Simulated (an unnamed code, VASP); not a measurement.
This is a calculation of CuO (Tenorite) for the unnamed code.

input.yaml

```yaml
crystal:
  lattice:
    - [2.34185, -1.7113, 0.0]
    - [2.34185, 1.7113, 0.0]
    - [-0.8500274268, 0.0, 5.0578693947]
  atoms:
    - { symbol: Cu, position: [0.506306, -0.008913, 0.500046] }
    - { symbol: Cu, position: [-0.00305, 0.511865, 0.007766] }
    - { symbol: O, position: [0.412581, 0.582175, 0.754304] }
    - { symbol: O, position: [0.579359, 0.409346, 0.251624] }
hamiltonian:
  xc: pbe
  pseudopotentials: { kind: paw }
kpoints:
  mp_grid: { grid: [10, 10, 5] }
scf:
  occupations: { method: fermi_dirac, width: 0.05 }
output:
  forces: true
  stress: true
  eigenvalues: true
```

Potentials or basis: unnamed-code PAW.

Command:

```sh
$ dft run input.yaml --threads 1 --pin off --max-ram 3584MiB --backend cpu --events-out ev --progress --plain --runs-dir out
```

**Question.** Translate it to VASP 6.6.1. Potentials there: VASP PAW PBE potentials, release 64 (Cu, O).

**Answer.** As run (the cutoff follows the program's own potentials):

The input INCAR:

```
SYSTEM = CuO
PREC = Accurate
ENCUT = 520
EDIFF = 1E-7
ISMEAR = -1
SIGMA = 0.05
LREAL = .FALSE.
LASPH = .TRUE.
NELM = 100
ALGO = Normal
ISIF = 2
LWAVE = .FALSE.
LCHARG = .FALSE.
GGA = PE
NBANDS = 25
```

KPOINTS

```
regular mesh
0
G
  10 10 5
  0 0 0
```

Contents of POSCAR:

```
CuO
1.0
    2.3418500000     -1.7113000000      0.0000000000
    2.3418500000      1.7113000000      0.0000000000
   -0.8500274268      0.0000000000      5.0578693947
Cu O
2 2
Direct
    0.5063060000     -0.0089130000      0.5000460000
   -0.0030500000      0.5118650000      0.0077660000
    0.4125810000      0.5821750000      0.7543040000
    0.5793590000      0.4093460000      0.2516240000
```

Potentials or basis: VASP PAW PBE potentials, release 64 (Cu, O).

Launch:

```sh
$ cat potpaw_PBE.64/Cu/POTCAR potpaw_PBE.64/O/POTCAR > POTCAR
$ mpirun -np 1 vasp_std > vasp.out
```

Both were run:

|  | VASP | unnamed code | unnamed code less VASP |
| --- | --- | --- | --- |
| gap on the k mesh at the Fermi level (eV) | none | none | - |
| pressure (GPa) | 6.2 | 5.5 | -0.67 |
| largest component of the traceless stress (GPa) | 1.60 | 1.51 | -0.096 |
| rms of the force components (eV/Å) | 0.213 | 0.219 | +0.0060 |

Atom by atom the forces differ by 0.018 eV/Å (rms over components). A gap of «none» marks a metal or a gap that the smearing closes. With one functional, cell and mesh, what is left measures potentials, basis and numerics. The two sets of potentials don't hold the same shells in valence.

Caveats: the run has no spin polarisation; semilocal functionals often make such compounds metallic where correlation or magnetic order opens a gap, which also shifts bond lengths; the pressure holds a Pulay correction of +0.7 GPa for the finite cutoff (unnamed code).

Run times:

|  | unnamed code | VASP |
| --- | --- | --- |
| wall time | 17 s | not given |
| run on | 1 thread | 1 core |
| processor | Intel Xeon at 2.3 GHz | Intel Xeon 6975P-C (Granite Rapids) |
| launch command | `dft run input.yaml --threads 1 --pin off --max-ram 3584MiB --backend cpu --events-out ev --progress --plain --runs-dir out` | `mpirun -np 1 vasp_std > vasp.out` |

Each time is that of a single run on a host shared with other jobs, which can slow it. A run may also have computed things that aren't shown. The unnamed code was a development build.
